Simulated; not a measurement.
**SiO2: how the energy converges with the cutoff**

SiO2, P1, a = 5.247 Å, b = 5.276 Å, c = 5.299 Å, α, β, γ = 97.9°, 98.7°, 96.9°. The program: PBE, PAW, cutoff varied, Γ-centred 6×6×6 mesh on 9 atoms, Gaussian smearing 0.02 eV; no spin polarisation. Single points at one geometry with displaced atoms, the cutoff alone changed; ΔE is the energy at zero smearing over the run at 600 eV. The runs up to 350 eV lie under the cutoff recommended for these PAW datasets.

| cutoff (eV) | ΔE (meV/atom) |
| --- | --- |
| 200 | ? |
| 250 | 1269.97 |
| 300 | 308.24 |
| 350 | 62.99 |
| 420 | 3.84 |

Assume ΔE falls exponentially with the cutoff, fit y = ln ΔE against x, the cutoff in eV, to the other rows, and predict the missing value.

y = 7.147, 5.731, 4.143, 1.345. Means x = 330.0, y = 4.5915; Σ(Δx)² = 15800, ΣΔxΔy = -539.8; the slope is their ratio. y = 15.87 − 0.03416 x, a factor of ten per 67 eV. At 200 eV this gives ΔE = 8416.93 meV/atom. The run gave 4537.91, a ratio of 1.85. Between neighbouring rows the decay runs from a factor of ten per 58 eV to one per 90 eV, so one exponential is only a rough guide.

This form isn't the usual stable structure of the compound.

Cost: 6 runs of about 4.8 core-minutes in all, on Intel Xeon Platinum 8259CL (Skylake/Cascade Lake) (shared hosts).